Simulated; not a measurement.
# PNO: a run for the field gradients

```yaml
crystal:
  lattice:
    - [6.793156, -2.342095, 0.0]
    - [6.793156, 2.342095, 0.0]
    - [-5.53783, 0.0, 6.895777]
  atoms:
    - { symbol: P, position: [0.989722, 0.001043, 0.749367] }
    - { symbol: P, position: [0.606839, 0.080084, 0.85032] }
    - { symbol: P, position: [0.080084, 0.606839, 0.35032] }
    - { symbol: P, position: [0.926464, 0.397098, 0.649233] }
    - { symbol: P, position: [0.397098, 0.926464, 0.149233] }
    - { symbol: P, position: [0.001043, 0.989722, 0.249367] }
    - { symbol: "N", position: [0.691392, 0.152795, 0.778382] }
    - { symbol: "N", position: [0.276967, 0.924106, 0.936134] }
    - { symbol: "N", position: [0.090688, 0.717943, 0.565326] }
    - { symbol: "N", position: [0.152795, 0.691392, 0.278382] }
    - { symbol: "N", position: [0.924106, 0.276967, 0.436134] }
    - { symbol: "N", position: [0.717943, 0.090688, 0.065326] }
    - { symbol: O, position: [0.86131, 0.292378, 0.712492] }
    - { symbol: O, position: [0.229361, 0.340366, 0.804684] }
    - { symbol: O, position: [0.340366, 0.229361, 0.304684] }
    - { symbol: O, position: [0.656418, 0.765015, 0.704061] }
    - { symbol: O, position: [0.765015, 0.656418, 0.204061] }
    - { symbol: O, position: [0.292378, 0.86131, 0.212492] }
kpoints:
  Mp_grid: { grid: [6, 6, 4] }
scf:
  occupations: { method: fermi_dirac, width: 0.02 }
  max_iter: 80
hamiltonian:
  xc: pbe
  pseudopotentials: { kind: paw }
output:
  forces: true
  stress: true
  populations: true
  efg:
    quadrupole_moments_barn: { "N": 0.02044, O: -0.02558 }
    contact_densities: true
```

```sh
dft run input.yaml --threads 1 --pin off --max-ram 2560MiB --backend cpu --events-out ev --progress --plain --runs-dir out
```

Task: Does this calculation finish, and if not, why?

Result: The program refused the input. The input holds a misspelt key. The program says:

```
Error: YAML parse error: error: line 26 column 3: unknown field `Mp_grid`, expected one of mp_grid, list, band_path, initial_grid, further_shifts
  --> <input>:26:3
   |
24 |     - { symbol: O, position: [0.292378, 0.86131, 0.212492] }
25 | kpoints:
26 |   Mp_grid: { grid: [6, 6, 4] }
   |   ^ unknown field `Mp_grid`, expected one of mp_grid, list, band_path, initial_grid, further_shifts
27 | scf:
28 |   occupations: { method: fermi_dirac, width: 0.02 }
   |
```

Against a sound input the change was `kpoints.mp_grid`: mp_grid → Mp_grid; `scf.max_iter`: not typed → 80.

With the sound settings the run converges and gives V_zz (10²¹ V/m²) P1 7.93 (η 0.24), P2 -8.25 (η 0.61), P4 -5.83 (η 0.20), N7 6.48 (η 0.55), N8 6.84 (η 0.13), N9 6.70 (η 0.30), among others; a site carries the number of its first atom in the input.
